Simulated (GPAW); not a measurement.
# CrN: single point with LDA

Crystal: CrN.

```
Cr N
1.0
     0.00000    2.19986    2.19986
     2.19986    0.00000    2.19986
     2.19986    2.19986    0.00000
Cr N
1 1
Direct
  0.75000 0.75000 0.75000
  0.00000 0.00000 0.00000
```

The cell comes from a database or a generator and needn't be the stable form of this composition.

| Quantity | Value |
| --- | --- |
| Program | GPAW 26.7.0 |
| Task | single point |
| Functional | LDA |
| Potentials or basis | the program's PAW data sets (release 1.2.1) made for this functional |
| Cutoff | 800 eV |
| Basis | pw |
| k mesh | 10 × 10 × 10 |
| Occupations | gaussian, width 0.1 eV |
| Spin | collinear spin, ferromagnetic start |
| Starting moments | [3.0, 0.0] μB |
| Maxiter | 150 |

- Pressure: -16.5 GPa
- Band gap on the k mesh: none (metal or under the smearing width)
- Net moment: 1.70 μB per cell
- Site moments: Cr +1.68; N -0.05 μB

Levels at points of the mesh, in eV from the Fermi level:
Spin up:
| k point | band 2 | band 3 | band 4 | band 5 | band 6 | band 7 | band 8 | band 9 | band 10 | band 11 |
| --- | --- | --- | --- | --- | --- | --- | --- | --- | --- | --- |
| (0.00, 0.00, 0.00) | -5.61 | -5.61 | -5.61 | -1.19 | -1.19 | 2.82 | 4.08 | 4.08 | 4.08 | 5.34 |
| (0.50, 0.50, 0.00) | -7.09 | -3.95 | -3.95 | -2.08 | -0.55 | 0.41 | 0.66 | 0.66 | 5.31 | 7.49 |
| (0.50, 0.50, 0.50) | -6.41 | -5.12 | -5.12 | -0.81 | -0.81 | -0.20 | 2.52 | 2.52 | 5.29 | 7.63 |
Spin down:
```tsv
k point	band 2	band 3	band 4	band 5	band 6	band 7	band 8	band 9
(0.00, 0.00, 0.00)	-5.16	-5.16	-5.16	0.60	0.60	3.00	4.87	4.87
(0.50, 0.50, 0.00)	-6.70	-3.73	-3.73	-1.21	1.35	1.77	1.80	1.80
(0.50, 0.50, 0.50)	-6.24	-4.65	-4.65	0.90	0.90	0.90	3.37	3.37
```

Wall time 38 s on 1 thread of Arm Neoverse V2, with other jobs on the host, peak memory 0.17 GiB.

Caveat: so large a pressure means that the cell lies far from this level's equilibrium, or that cutoff or potentials fall short; a cell with one magnetic atom can't hold antiferromagnetic order, which such compounds often take. With open d or f shells a metallic result of LDA can be an artefact of self-interaction; +U or a hybrid may open a gap.
